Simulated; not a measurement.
Density of states of a InGaAs$_{2}$ cell (a random packing of atoms, relaxed), per eV and atom, broadened by Gaussian smearing of width 0.1 eV and averaged over bins of 0.4 eV, from 8 eV under the Fermi level at most up to where the solved bands end.

All numbers below come from DFT r2SCAN, scalar-relativistic, plane waves, PAW.

Cutoff 500 eV; k points 4×4×4 on the computed 12-atom cell (Γ-centred); Gaussian smearing, width 0.10 eV; no spin polarisation.

```yaml
crystal:
  lattice:
    - [6.98839, 0.32998, -1.73405]
    - [0.38180, 5.91828, -0.50192]
    - [-1.63850, -0.40968, 7.50411]
  atoms:
    - { symbol: In, position: [0.97741, 0.05252, 0.14708] }
    - { symbol: In, position: [0.50401, 0.08446, 0.06347] }
    - { symbol: In, position: [0.01991, 0.23755, 0.57406] }
    - { symbol: Ga, position: [0.72233, 0.47289, 0.86238] }
    - { symbol: Ga, position: [0.00633, 0.61243, 0.40817] }
    - { symbol: Ga, position: [0.59477, 0.44915, 0.37318] }
    - { symbol: As, position: [0.70524, 0.78661, 0.65807] }
    - { symbol: As, position: [0.06293, 0.84748, 0.71751] }
    - { symbol: As, position: [0.23321, 0.64363, 0.25549] }
    - { symbol: As, position: [0.10623, 0.35712, 0.98490] }
    - { symbol: As, position: [0.49626, 0.14373, 0.70807] }
    - { symbol: As, position: [0.65265, 0.64715, 0.13839] }
```

```
E − E_F (eV) total As 4p In 5p Ga 4p In 5s
       -7.75  0.129  0.035  0.009  0.014  0.031
       -7.35  0.252  0.073  0.020  0.021  0.045
       -6.95  0.153  0.053  0.012  0.014  0.020
       -6.55  0.256  0.101  0.015  0.022  0.040
       -6.15  0.357  0.144  0.025  0.024  0.054
       -5.75  0.326  0.124  0.023  0.024  0.070
       -5.35  0.271  0.115  0.022  0.023  0.053
       -4.95  0.357  0.163  0.029  0.034  0.068
       -4.55  0.314  0.153  0.026  0.033  0.062
       -4.15  0.334  0.193  0.035  0.044  0.028
       -3.75  0.489  0.309  0.048  0.065  0.024
       -3.35  0.447  0.279  0.044  0.060  0.028
       -2.95  0.502  0.306  0.057  0.067  0.033
       -2.55  0.528  0.325  0.057  0.076  0.030
       -2.15  0.581  0.372  0.065  0.084  0.022
       -1.75  0.585  0.376  0.070  0.079  0.022
       -1.35  0.528  0.332  0.060  0.074  0.021
       -0.95  0.442  0.267  0.056  0.061  0.022
       -0.55  0.412  0.235  0.059  0.053  0.027
       -0.15  0.259  0.123  0.047  0.034  0.030
        0.25  0.182  0.074  0.032  0.025  0.023
        0.65  0.214  0.075  0.048  0.032  0.022
        1.05  0.349  0.124  0.085  0.043  0.028
        1.45  0.439  0.148  0.114  0.053  0.035
        1.85  0.490  0.178  0.123  0.056  0.035
```

The columns after the total are the largest Löwdin projections on the valence shells of the potentials, so they needn't add up, and the weight of a shell that a potential lacks goes to other orbitals. The cell has no gap on the mesh.

The relaxation stopped before its thresholds.

The k mesh is coarse.

Cost: 2 runs of about 45 core-minutes in all (earlier runs that led there not counted), on Intel Xeon Processor @ 2.50GHz (Skylake/Cascade Lake) (shared hosts).